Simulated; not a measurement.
A run of the program is set up as follows.

The input input.yaml:

```yaml
crystal:
  lattice:
    - [1.990968, -2.15355, 0.0]
    - [1.990968, 2.15355, 0.0]
    - [0.0, 0.0, 5.155928]
  atoms:
    - { symbol: Cu, position: [0.5, 0.0, 0.0] }
    - { symbol: Cu, position: [0.0, 0.5, 0.5] }
    - { symbol: O, position: [0.5, 0.5, 0.25] }
    - { symbol: O, position: [0.5, 0.5, 0.75] }
kpoints:
  mp_grid: { grid: [7, 7, 4] }
scf:
  occupations: { method: fermi_dirac, width: 0.05 }
hamiltonian:
  xc: lda
  pseudopotentials: { kind: all_electron, lapw: { basis_error: 0.002 } }
output:
  forces: true
  stress: true
relax:
  f_tol: 0.02
  max_steps: 60
  cell: {}
```

Potentials or basis: all-electron LAPW, scalar-relativistic.

Launch:

```console
$ dft run input.yaml --threads 2 --pin off --max-ram 6144MiB --backend cpu --events-out ev --progress --plain --runs-dir out
```

Task: Estimate the relaxed volume.

Result: 10.28 Å³/atom.

Task: Estimate the space group after relaxing (to 0.05 Å).

Result: P4_2/mmc (No. 131).

Final structure:
```
CELL_PARAMETERS angstrom
2.01271 -2.02348 0.00000
2.01271 2.02348 0.00000
0.00000 0.00000 5.04739
ATOMIC_POSITIONS crystal
Cu 0.50000 0.00000 0.00000
Cu 0.00000 0.50000 0.50000
O 0.50000 0.50000 0.25000
O 0.50000 0.50000 0.75000
```

Caveat: the run has no spin polarisation.

The LDA cell relaxation behind this (4 atoms in its input) took 70 s (wall time) on 2 threads of Arm Neoverse V1, with a peak memory of 0.51 GiB. The host was shared, and the program was a development build.
